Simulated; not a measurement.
# MgB2 under changes of volume

One of the cells (9.679 Å³/atom); the others are scaled copies at fixed shape and fractional positions:

```
CELL_PARAMETERS angstrom
3.08500 0.00000 0.00000
-1.54250 2.67169 0.00000
0.00000 0.00000 3.52300
ATOMIC_POSITIONS crystal
Mg 0.00000 0.00000 0.00000
B 0.66667 0.33333 0.50000
B 0.33333 0.66667 0.50000
```

```yaml
Program: an electronic-structure code
Functional: r2SCAN
Potentials_or_basis: all-electron LAPW, scalar-relativistic
Cutoff: 269 eV (chosen from the basis error)
Basis_error_allowed: 0.002 eV/atom
k_mesh: 10 × 10 × 8
Occupations: fermi-dirac, width 0.05 eV
Spin: no spin polarisation
```

```tsv
volume (Å³/atom)	energy over the lowest point (meV/atom)	pressure (GPa)
9.098	10.85	8.2
9.292	3.25	4.4
9.485	0.00	1.0
9.679	0.71	-2.1
9.873	5.04	-5.0
10.066	?	?
10.260	23.27	-10.0
```

Problem. What does the run at 10.066 Å³/atom give?

Solution. Energy over the lowest point 12.65 meV/atom; pressure -7.6 GPa.

Worked out: A Birch-Murnaghan fit of order 3 (a polynomial in V^(-2/3)) to the other rows has its minimum at 9.55 Å³/atom with B0 = V·E''(V) = 157 GPa and B' = 3.5 at fixed shape and positions, which overstates the stiffness. It gives 12.63 meV/atom at 10.066 Å³/atom, against the run's 12.65, and -dE/dV = -7.6 GPa, against -7.6.

Energies are extrapolated to zero smearing.

Timing: 7 timed runs behind this (r2SCAN single point; inputs of 3 atoms) took 3.6 to 3.7 s of wall time each (median 3.7 s), on 2 threads of Arm Neoverse V2. Launch command: `dft run input.yaml --threads 2 --pin off --max-ram 8192MiB --backend cpu --events-out ev --progress --plain --runs-dir out`. The hosts were shared, so the times are rough. The program was a development build.
